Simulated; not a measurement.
Crystal: LaP.

```
CELL_PARAMETERS angstrom
0.00000 3.01250 3.01250
3.01250 0.00000 3.01250
3.01250 3.01250 0.00000
ATOMIC_POSITIONS crystal
La 0.00000 0.00000 0.00000
P 0.50000 0.50000 0.50000
```

Base run:

* Program: an electronic-structure code
* Functional: LDA
* Potentials or basis: all-electron LAPW, scalar-relativistic
* Cutoff: 151 eV
* Density cutoff: 605 eV
* Basis error allowed: 0.001 eV/atom
* k mesh: 8 × 8 × 8
* Occupations: fermi-dirac, width 0.05 eV
* Spin: no spin polarisation

Its results: pressure -3.2 GPa.

Task: The run is repeated on the same cell with these changes: functional from LDA to PBEsol. What comes out?

Result: Pressure -1.7 GPa.

PBEsol binds less tightly than LDA, so the same cell stands under more pressure.

Not every run made on this cell is shown here.

Run times: of two timed runs behind this (inputs of 2 atoms), the shorter took 4.5 s of wall time and the longer 4.8 s, on 2 threads of Intel Xeon Platinum 8488C (Sapphire Rapids). The hosts were shared, so the times are rough. The program was a development build.
